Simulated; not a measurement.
Input and command of a calculation (plane waves; scalar-relativistic PAW potentials unless the input names others):

```yaml
crystal:
  lattice:
    - [4.8509633658, 0.0, 0.0]
    - [0.0, 4.8509633658, 0.0]
    - [0.0, 0.0, 4.8509633658]
  atoms:
    - { symbol: Mn, position: [0.6343298255, 0.1343298255, 0.3656701745], spin: 2.31 }
    - { symbol: Mn, position: [0.1343298255, 0.3656701745, 0.6343298255], spin: 2.31 }
    - { symbol: Mn, position: [0.3656701745, 0.6343298255, 0.1343298255], spin: 2.31 }
    - { symbol: Mn, position: [0.8656701745, 0.8656701745, 0.8656701745], spin: 2.31 }
    - { symbol: Ge, position: [0.3421955955, 0.8421955955, 0.6578044045] }
    - { symbol: Ge, position: [0.8421955955, 0.6578044045, 0.3421955955] }
    - { symbol: Ge, position: [0.6578044045, 0.3421955955, 0.8421955955] }
    - { symbol: Ge, position: [0.1578044045, 0.1578044045, 0.1578044045] }
basis:
  ecutwfc: 420
kpoints:
  mp_grid: { grid: [8, 8, 8] }
hamiltonian:
  xc: pbe
  hubbard: { sites: [{ species: Mn, l: d, u_eff: -5.0 }] }
scf:
  occupations: { method: gaussian, width: 0.1 }
  max_iter: 75
output:
  forces: true
  eigenvalues: true
  stress: true
magnetization:
  spin_polarized: true
```

```bash
dft run input.yaml --threads 2 --pin off --max-ram 5120MiB --backend cpu --events-out ev --progress --plain --runs-dir out
```

Abridged log:
```
Mn: projections on atomic orbitals take those of the free atom [Ne] 3s2 3p6 3d5 4s2, of charge +0.00 (hamiltonian.pseudopotentials.projection_atoms); the dataset's partial waves leave at most 9.0e-7 of an orbital's norm unspanned inside its sphere
Ge: projections on atomic orbitals take those of the free atom [Ar] 3d10 4s2 4p2, of charge +0.00 (hamiltonian.pseudopotentials.projection_atoms); the dataset's partial waves leave at most 1.2e-6 of an orbital's norm unspanned inside its sphere
Pseudopotentials: kind: paw
Pseudopotential: Mn, paw, valence charge 15, recommended cutoff 420 eV (normal)
Pseudopotential: Ge, paw, valence charge 14, recommended cutoff 420 eV (normal)
Functional definition: PBE
Crystal: 8 atoms, lattice volume = 114.152 Å³
Basis set: ecut = 420 eV, 2205 PW (Γ), exchange–correlation on 72×72×72 points (8 copies of the dense FFT grid, shifted against one another)
Bands: 76, of which v1, the nominal top of the filled ones, is band 58 counted from 1 (57 counted from 0)
Symmetry: 12 space group operations
Space group: P213 (ITA 198), of the structure as read, at distance tolerance 4.9e-5 Å
Magnetic group: BNS 198.9 (UNI 1511), of the structure as read, at distance tolerance 4.9e-5 Å
k-points: 45 of 512 (time reversal used)
Initial density: superposition of atomic densities (chi_scale 0.1, normalization cell)
Starting moments: Σ|m| = 9.24 μB on 4 of 8 sites
Initial wavefunctions: pseudopotential atomic-orbital guess
Functional: x = pbe(κ = 0.804, μ = 0.21951497), c = pbe(β = 0.06672455)
SCF iter   1: F=—  HF=-32802.108647 eV  |F-HF|=—  |Δ(HF+E_count)|=         —  Δρ=2.08e-1 (↑1.79e-1 ↓2.08e-1) dr2=4.78e0  dr2_m=3.87e1  M=-2.170 μB ∫|m|=2.356 μB  β_m=0.30  ethr=3.10e-3  ⟨swp⟩=4.5  Hψ=20551  notcnv=0  defer=93
spin=Collinear: Kerker preconditioning applied to the charge; magnetization (m = ρ↑ − ρ↓) channel mixes plain (no charge-response kernel on spin).
SCF iter   2: F=—  HF=-32799.999238 eV  |F-HF|=—  |Δ(HF+E_count)|=    2.11e0  Δρ=1.27e-1 (↑1.27e-1 ↓1.12e-1) dr2=1.35e0  dr2_m=1.48e1  M=-1.195 μB ∫|m|=1.347 μB  β_m=0.30  ethr=3.10e-3  ⟨swp⟩=2.0  Hψ=8603  notcnv=0  defer=810
SCF iter   3: F=—  HF=-32799.250651 eV  |F-HF|=—  |Δ(HF+E_count)|=   7.49e-1  Δρ=7.61e-2 (↑7.61e-2 ↓7.33e-2) dr2=7.48e-1  dr2_m=5.72e0  M=-0.616 μB ∫|m|=0.728 μB  β_m=0.30  ethr=1.17e-3  ⟨swp⟩=2.0  Hψ=7276  notcnv=0  defer=810
SCF iter   4: F=—  HF=-32798.843771 eV  |F-HF|=—  |Δ(HF+E_count)|=   4.07e-1  Δρ=5.14e-2 (↑4.32e-2 ↓5.14e-2) dr2=8.92e-2  dr2_m=2.33e0  M=-0.332 μB ∫|m|=0.415 μB  β_m=0.30  ethr=6.45e-4  ⟨swp⟩=2.2  Hψ=10203  notcnv=0  defer=810
SCF iter   5: F=—  HF=-32798.769735 eV  |F-HF|=—  |Δ(HF+E_count)|=   7.40e-2  Δρ=3.49e-2 (↑3.49e-2 ↓2.68e-2) dr2=1.09e-1  dr2_m=9.90e-1  M=-0.184 μB ∫|m|=0.246 μB  β_m=0.30  ethr=7.69e-5  ⟨swp⟩=2.2  Hψ=11154  notcnv=0  defer=793
SCF iter   6: F=—  HF=-32798.742089 eV  |F-HF|=—  |Δ(HF+E_count)|=   2.76e-2  Δρ=2.19e-2 (↑2.19e-2 ↓1.85e-2) dr2=2.12e-2  dr2_m=4.27e-1  M=-0.096 μB ∫|m|=0.140 μB  β_m=0.30  ethr=7.69e-5  ⟨swp⟩=1.8  Hψ=7886  notcnv=0  defer=755
SCF iter   7: F=—  HF=-32798.732489 eV  |F-HF|=—  |Δ(HF+E_count)|=   9.60e-3  Δρ=1.43e-2 (↑1.26e-2 ↓1.43e-2) dr2=3.80e-3  dr2_m=1.90e-1  M=-0.049 μB ∫|m|=0.082 μB  β_m=0.30  ethr=1.83e-5  ⟨swp⟩=2.0  Hψ=8168  notcnv=0  defer=755
SCF iter   8: F=—  HF=-32798.728548 eV  |F-HF|=—  |Δ(HF+E_count)|=   3.94e-3  Δρ=9.31e-3 (↑9.31e-3 ↓8.92e-3) dr2=4.14e-4  dr2_m=8.69e-2  M=-0.025 μB ∫|m|=0.050 μB  β_m=0.30  ethr=3.28e-6  ⟨swp⟩=3.0  Hψ=11979  notcnv=0  defer=755
Mixer restart at iter 8: flushing history
spin-set hold released at iteration 8 (site moments contracting): the magnetisation degrees of freedom join the quasi-Newton model from the next iteration; the mixer history was flushed
   ...
SCF iter  10: F=—  HF=-32798.728180 eV  |F-HF|=—  |Δ(HF+E_count)|=   3.27e-4  Δρ=4.91e-4 (↑4.91e-4 ↓2.19e-4) dr2=3.72e-4  dr2_m=9.25e-5  M=0.006 μB ∫|m|=0.008 μB  β_m=0.64  ethr=2.00e-7  ⟨swp⟩=2.0  Hψ=11483  notcnv=0  defer=755
SCF iter  11: F=—  HF=-32798.728200 eV  |F-HF|=—  |Δ(HF+E_count)|=   1.99e-5  Δρ=4.42e-4 (↑1.76e-4 ↓4.42e-4) dr2=2.96e-4  dr2_m=2.08e-5  M=0.003 μB ∫|m|=0.004 μB  β_m=0.53  ethr=2.00e-7  ⟨swp⟩=2.0  Hψ=9585  notcnv=0  defer=755
SCF iter  12: F=—  HF=-32798.728164 eV  |F-HF|=—  |Δ(HF+E_count)|=   3.64e-5  Δρ=1.00e-4 (↑4.65e-5 ↓1.00e-4) dr2=8.66e-6  dr2_m=4.65e-6  M=0.002 μB ∫|m|=0.003 μB  β_m=0.70  ethr=2.00e-7  ⟨swp⟩=2.0  Hψ=7376  notcnv=0  defer=755
SCF iter  13: F=—  HF=-32798.728164 eV  |F-HF|=—  |Δ(HF+E_count)|=   4.80e-7  Δρ=2.74e-5 (↑1.54e-5 ↓2.74e-5) dr2=1.06e-6  dr2_m=6.25e-8  M=0.000 μB ∫|m|=0.000 μB  β_m=0.70  ethr=7.46e-9  ⟨swp⟩=2.1  Hψ=10603  notcnv=0  defer=755
SCF iter  14: F=—  HF=-32798.728164 eV  |F-HF|=—  |Δ(HF+E_count)|=   2.43e-7  Δρ=1.37e-5 (↑1.37e-5 ↓1.33e-5) dr2=2.99e-7  dr2_m=1.15e-8  M= 0.000 μB ∫|m|=0.000 μB  β_m=0.62  ethr=9.16e-10  ⟨swp⟩=2.0  Hψ=9796  notcnv=0  defer=755
SCF iter  15: F=-32798.728164 eV  HF=-32798.728164 eV  |F-HF|=5.33e-8  |Δ(HF+E_count)|=   1.23e-7  Δρ=4.47e-6 (↑3.13e-6 ↓4.47e-6) dr2=5.37e-8  dr2_m=2.48e-9  M=0.000 μB ∫|m|=0.000 μB  β_m=0.57  ethr=8.62e-11  ⟨swp⟩=9.0  Hψ=25518  notcnv=0
SCF iter  16: F=-32798.728164 eV  HF=-32798.728164 eV  |F-HF|=1.90e-8  |Δ(HF+E_count)|=   1.12e-8  Δρ=2.59e-6 (↑2.08e-6 ↓2.59e-6) dr2=2.65e-8  dr2_m=1.52e-10  M= 0.000 μB ∫|m|=0.000 μB  β_m=0.78  ethr=4.63e-11  ⟨swp⟩=1.8  Hψ=20319  notcnv=0
SCF iter  17: F=-32798.728164 eV  HF=-32798.728164 eV  |F-HF|=1.02e-9  |Δ(HF+E_count)|=   2.59e-9  Δρ=6.31e-7 (↑4.93e-7 ↓6.31e-7) dr2=5.79e-10  dr2_m=7.32e-11  M= 0.000 μB ∫|m|=0.000 μB  ethr=2.29e-11  ⟨swp⟩=1.8  Hψ=15594  notcnv=0
SCF 1 converged in 17 iterations: F = -32798.728164 eV  dr2 = 5.79e-10
WARN: the starting moments were not kept: the SCF closed with an absolute magnetisation of 5.9e-6 μB, where they sum to 9.24 μB in size (4 sites). That is at most 0.1 of that sum. Measured as dr2_m measures the in/out step, that magnetisation stands 6.4e-12 eV from none, at or under the dr2_threshold of 1.0e-7 eV: it is no larger than a step whose dr2_m would equal this threshold. The system may hold no moment; this SCF shows only that its start led to no more than that. To try another start: raise the starting moments (crystal.atoms[].spin, magnetization.per_species, magnetization.initial_mag ...
SCF converged after 17 iterations
Magnetization:  0.0000 μB (58.0000 up, 58.0000 down)
Absolute magnetization: 0.0000 μB (∫|ρ↑−ρ↓|, with the PAW one-centre terms)
Spin contamination: 0.0000 ħ² per cell (⟨S²⟩ above its minimum at these occupations)
Per-site moments (μB) at R_I (Å): [(-3.83242994e-7, 1.01249997), (-3.83242994e-7, 1.01249997), (-3.83242994e-7, 1.01249997), (-3.83242994e-7, 1.01249997), (-3.80754499e-8, 1.01249997), (-3.80754501e-8, 1.01249997), (-3.80754502e-8, 1.01249997), (-3.80754498e-8, 1.01249997)]
Free energy (F): -32798.728164 eV
Harris-Foulkes:  -32798.728164 eV  (|F-HF|=1.02e-9)
Internal energy: -32798.653496 eV  (E = F + TS)
E sigma→0 (E₀):  -32798.690830 eV
Entropy (-TS):   -0.074667 eV (-9.333 meV/atom)
Fermi energy:    15.090891 eV
--- Forces (eV/Å), atoms counted from 1 ---
  atom   1  Mn    -0.17289225    -0.17289225     0.17289225
  atom   2  Mn    -0.17289225     0.17289225    -0.17289225
  atom   3  Mn     0.17289225    -0.17289225    -0.17289225
  atom   4  Mn     0.17289225     0.17289225     0.17289225
  atom   5  Ge    -0.01806776    -0.01806776     0.01806776
  atom   6  Ge    -0.01806776     0.01806776    -0.01806776
  atom   7  Ge     0.01806776    -0.01806776    -0.01806776
  atom   8  Ge     0.01806776     0.01806776     0.01806776
--- Stress (GPa, compression-positive) ---
      -13.940706       0.000000       0.000000
        0.000000     -13.940706       0.000000
        0.000000       0.000000     -13.940706
  P = ⅓ Tr σ = -13.9407 GPa (-139.407 kbar)
Occupation matrices written to <dir>
```

Q: Find the fault.

A: The fault is an enormous or negative U (hamiltonian.hubbard: not typed → {"sites": [{"species": "Mn", "l": "d", "u_eff": -5.0}]}, the first being the value of the sound run). Setting it back cures it. The run converged all the same, with an energy at zero smearing 2.8 eV/atom below the reference's (the Hamiltonian itself differs), pressure -13.94 GPa, largest force 0.299 eV/Å, no gap on the mesh, so convergence alone doesn't show that an input is right. A reference run on usual settings, whose relaxation ended at this geometry, converged, and the end of its own relaxation has pressure -7.03 GPa, largest force 0.000 eV/Å, no gap on the mesh (its cell was held, or driven to that pressure on purpose).

Time: 99 s on 2 threads of Arm Neoverse V1 (shared host), peak memory 0.91 GiB.